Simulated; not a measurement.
**Fe₃PO₇: ⁵⁷Fe Mössbauer parameters**

Cell: an entry of the Crystallography Open Database (COD) whose atoms were relaxed with PBE, the cell held.

Space group R3m:H (No. 160); a = 8.0060, c = 6.8630 Å, γ = 120.00°.

```
site  Wyckoff  site symmetry       x       y       z
  Fe       9b             .m  0.1310  0.8690  0.4096
   P       3a             3m  0.0000  0.0000  0.0031
  O5       3a             3m  0.0000  0.0000  0.2319
  O6       9b             .m  0.8721  0.1279  0.5114
  O9       9b             .m  0.2276  0.7724  0.6047
```

One atom of each set is listed; the run and its k-mesh use a cell of 11 atoms with edges of 5.16, 5.16, 5.16 Å.

Method: Kohn–Sham DFT, PBE, plane waves and PAW, scalar-relativistic, collinear spin, 420 eV cutoff, Γ-centred 6×6×6 k-points, Fermi–Dirac smearing 0.02 eV. Start moments as typed (μB): 5 on each Fe, none on the rest. The program fits them to the shells of the files, so those used differ somewhat.

Isomer shifts (against α-Fe) follow from the electron density at the nucleus, δ = α(ρ − ρ₀), with α = -0.366 mm s⁻¹ a₀³ and ρ₀ = 14904.00 a₀⁻³ from a line fitted to 10 measured compounds at this level of theory (rms miss 0.11 mm/s). ΔE_Q = ½eQV_zz(1 + η²/3)^½ with Q = 0.160 b for the 14.4 keV state. B_c is the Fermi-contact field along the atom's own moment; orbital and dipolar fields are not included.

**Question.** Where do the absorption lines lie when the magnetic splitting is averaged out (above the ordering temperature, with the gradients of this state)?

**Answer.** Fe (3 atoms a cell): δ = 0.45, |ΔE_Q| = 0.87 mm/s, a doublet at 0.01 and 0.88 mm/s.

**Question.** And the six lines of Fe from the contact field alone, leaving the quadrupole term aside?

**Answer.** With |B_c| = 22.7 T and nuclear moments 0.090604 and -0.15532 μN the lines lie at -3.22, -1.67, -0.13, 1.02, 2.57, 4.11 mm/s, in the ratio 3:2:1:1:2:3 for a powder. High-spin Fe(III) in oxides shows about 50 T, so a measured sextet would be far wider.

At this cell the PBE pressure is 8 GPa, so with PBE the cell would grow if it were relaxed. Runs of this kind can end above the lowest electronic state. With these PAW files V_zz is typically within 2 to 3 % of all-electron values, but misses above 10 % occur on Fe. With a gap of 0.2 eV on this mesh, the gradients can still move by some per cent as the k-mesh gets denser. All moments are parallel here, as the start or the cell imposes; many such compounds order antiparallel, where fields and spin densities carried over to other atoms largely cancel. The magnetic order is the one that the run reached from its start moments, not necessarily the measured one; the program found signs of a lower order. Semilocal functionals underestimate the core's spin polarisation, so contact fields of ionic iron come out too small in magnitude. On Fe B_c is a small difference of large parts, and can be wrong severalfold and even in sign.

The relaxation (5 steps) took 46 s of wall time (2.9 min of CPU time) and 0.92 GiB at its peak, on 4 threads of Intel Xeon Platinum 8488C (Sapphire Rapids) (x86_64; 16 cores open to the job, memory cap 8.0 GiB, no GPU), a shared host with a load of 0.4 a core.
